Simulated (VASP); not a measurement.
A calculation with VASP 6.6.1 of ScBiO3 (native input, structure from a POSCAR):

File INCAR:

```
PREC     = Accurate       # precision mode
ENCUT    = 520            # plane-wave cutoff, eV
EDIFF    = 1E-6           # SCF threshold, eV
ISMEAR   = 0              # smearing method
SIGMA    = 0.05           # smearing width, eV
LREAL    = F              # projectors in reciprocal space
LASPH    = T              # aspherical terms in the spheres
NELM     = 60             # most SCF steps
ALGO     = Normal         # electronic algorithm
ISIF     = 2              # what is computed and relaxed
LWAVE    = F              # write WAVECAR
LCHARG   = F              # write CHGCAR
GGA      = PS             # functional
NBANDS   = 55             # bands
```

Contents of KPOINTS:

```
Automatic mesh
0
Gamma
  6 6 6
```

File POSCAR:

```
ScBiO3
5.9184
    0.488570405887      0.282076255356      0.825677922918
   -0.488570405887      0.282076255356      0.825677922918
    0.000000000000     -0.564152510712      0.825677922918
Bi Sc O
2 2 6
Direct
    0.5057690000      0.5057690000      0.5057690000
    0.0057690000      0.0057690000      0.0057690000
    0.7205200000      0.7205200000      0.7205200000
    0.2205200000      0.2205200000      0.2205200000
    0.5459740000      0.3787540000      0.9274080000
    0.0459740000      0.4274080000      0.8787540000
    0.8787540000      0.0459740000      0.4274080000
    0.9274080000      0.5459740000      0.3787540000
    0.3787540000      0.9274080000      0.5459740000
    0.4274080000      0.8787540000      0.0459740000
```

Potentials or basis: VASP PAW PBE potentials, release 64 (Bi_d, Sc_sv, O).

Run with:

```console
$ cat potpaw_PBE.64/Bi_d/POTCAR potpaw_PBE.64/Sc_sv/POTCAR potpaw_PBE.64/O/POTCAR > POTCAR
$ mpirun -np 1 vasp_std > vasp.out
```

The cell comes from a database or a generator and needn't be the stable form of this composition.

Question: Write the same calculation in another form: ASE script, structure typed inline.

Answer: As run:

run.py

```python
from ase import Atoms
from ase.calculators.vasp import Vasp
from ase.dft.bandgap import bandgap

atoms = Atoms(
    ['Bi', 'Bi', 'Sc', 'Sc', 'O', 'O', 'O', 'O', 'O', 'O'],
    cell=[[2.8915550902, 1.6694401097, 4.886692219], [-2.8915550902, 1.6694401097, 4.886692219], [0.0, -3.3388802194, 4.886692219]],
    scaled_positions=[[0.505769, 0.505769, 0.505769], [0.005769, 0.005769, 0.005769], [0.72052, 0.72052, 0.72052], [0.22052, 0.22052, 0.22052], [0.545974, 0.378754, 0.927408], [0.045974, 0.427408, 0.878754], [0.878754, 0.045974, 0.427408], [0.927408, 0.545974, 0.378754], [0.378754, 0.927408, 0.545974], [0.427408, 0.878754, 0.045974]],
    pbc=True,
)
calc = Vasp(
    directory='calc',
    xc='pbesol',
    pp='PBE',
    setups='recommended',
    prec='Accurate',
    encut=520,
    ediff=1e-06,
    ismear=0,
    sigma=0.05,
    lreal=False,
    lasph=True,
    nelm=80,
    algo='Fast',
    isif=2,
    lwave=False,
    lcharg=True,
    lelf=True,
    lvhar=True,
    kpts=[6, 6, 6],
    gamma=True,
    nbands=55,
)
atoms.calc = calc

print('energy (eV):', atoms.get_potential_energy())
print('free energy (eV):', atoms.get_potential_energy(force_consistent=True))
print('forces (eV/A):')
print(atoms.get_forces())
print('stress (eV/A^3, Voigt):', atoms.get_stress())
print('Fermi level (eV):', calc.get_fermi_level())
gap, top, bottom = bandgap(calc)
print('band gap (eV):', gap, 'from (spin, k, band)', top, 'to', bottom)
```

Potentials or basis: VASP PAW PBE potentials, release 64 (Bi_d, Sc_sv, O).

Command:

```bash
$ python run.py
```

Both were run:

|  | native input, structure from a POSCAR | ASE script, structure typed inline |
| --- | --- | --- |
| Pressure | -5.2 GPa | -5.2 GPa |
| Largest force | 0.215 eV/Å | 0.215 eV/Å |
| Band gap on the k mesh | 3.02 eV, indirect (least direct gap 3.16 eV) | 3.02 eV, indirect (least direct gap 3.16 eV) |

Keys that steer only the numerical path or the files written may differ.

Caveat: the PAW data sets were made with another functional, which shifts forces and pressure a little; spin-orbit coupling is left out, which as a rule narrows the gap of such compounds by several tenths of an eV.

Cost: of two timed runs behind this (PBEsol single point; inputs of 10 atoms), the shorter took 5.7 min of wall time and the longer 9.1 min, on one MPI rank of Intel Xeon Platinum 8488C (Sapphire Rapids). The hosts were shared, so the times are rough.
